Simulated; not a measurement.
**SrGaSnH: one contact scaled**

An exercise on one series of results from a longer session: the logs are not shown, and one member is left open.

Computed with an electronic-structure code (DFT PBE, with the methods named in each step, unless a step's input says otherwise).

1 further run of the same task is left out (set aside as unsound or not needed). Runs told in other sessions of the task aren't counted.

### Starting point

It takes space group P3m1 (No. 156, trigonal). Conventional cell: a = 4.487 Å, b = 4.487 Å, c = 5.166 Å, α = 90.00°, β = 90.00°, γ = 120.00°. Around Sr (site symmetry 3m) lie 3 H at 2.61 Å. Ga (site symmetry 3m) is surrounded by 1 H at 1.75 Å. Sn (site symmetry 3m) is surrounded by 3 Ga at 2.70 Å. Around H (site symmetry 3m) lie 1 Ga at 1.75 Å and 3 Sr at 2.61 Å.

Coordinates:

```
Sr Ga Sn H
1.0
     4.48742    0.00000    0.00000
    -2.24371    3.88622    0.00000
     0.00000    0.00000    5.16552
Sr Ga Sn H
1 1 1 1
Direct
  0.00000 0.00000 0.99846
  0.66667 0.33333 0.60089
  0.33333 0.66667 0.45056
  0.66667 0.33333 0.93940
```

Atoms are numbered in the order of the input: Sr1, Ga2, Sn3, H4.

The first run:

The input, input.yaml:

```yaml
crystal:
  lattice:
    - [4.4874171466, 0.0, 0.0]
    - [-2.2437085733, 3.8862172463, 0.0]
    - [0.0, 0.0, 5.165524]
  atoms:
    - { symbol: Sr, position: [0.0, 0.0, 0.998458] }
    - { symbol: Ga, position: [0.6666666667, 0.3333333333, 0.600885] }
    - { symbol: Sn, position: [0.3333333333, 0.6666666667, 0.450563] }
    - { symbol: H, position: [0.6666666667, 0.3333333333, 0.939396] }
kpoints:
  mp_grid: { grid: [5, 5, 4] }
scf:
  occupations: { method: fermi_dirac, width: 0.03 }
hamiltonian:
  xc: pbe
  pseudopotentials: { kind: paw }
output:
  forces: true
  stress: true
  eigenvalues: true
  populations: true
```

Command:

```
$ dft run input.yaml --threads 1 --pin off --max-ram 3072MiB --backend cpu --events-out ev --progress --plain --runs-dir out
```

Steps of the session up to this table: Shortest bond scaled by 1, PAW; Shortest bond scaled by 1.12, PAW; Shortest bond scaled by 1.05, PAW; Shortest bond scaled by 0.8, PAW; Shortest bond scaled by 0.75, PAW; Shortest bond scaled by 0.75, PAW (source dft).

One table of the session follows, with a row left open; its other results are not shown here.

| method | length (Å) | F from the given length (eV/cell) | force along the bond (eV/Å) | pressure (GPa) | gap on the k mesh (eV) | largest force (eV/Å) |
| --- | --- | --- | --- | --- | --- | --- |
| PAW | 1.311 | 1.079 | 7.171 | 4.68 | 0.57 | 7.473 |
| PAW | 1.399 | ? | ? | ? | ? | ? |
| PAW | 1.749 | 0.000 | -0.021 | -0.05 | 0.39 | 0.032 |
| PAW | 1.836 | 0.018 | -0.361 | -0.26 | 0.38 | 0.393 |
| PAW | 1.958 | 0.079 | -0.606 | -0.37 | 0.40 | 0.686 |
| PAW (source dft) | 1.311 | – | 7.149 | 4.67 | 0.57 | 7.450 |

Q: Estimate the row for PAW, 1.399 from the others.

**Answer.** F from the given length (eV/cell): 0.577; force along the bond (eV/Å): 4.477; pressure (GPa): 2.99; gap on the k mesh (eV): 0.55; largest force (eV/Å): 4.713.

Cost: 6 timed runs behind this (inputs of 4 atoms) needed 1.5 to 5.9 s of wall time each (median 1.6 s), on one thread of AMD EPYC 9R45 (Zen 5). The hosts were shared, and the program was a development build.
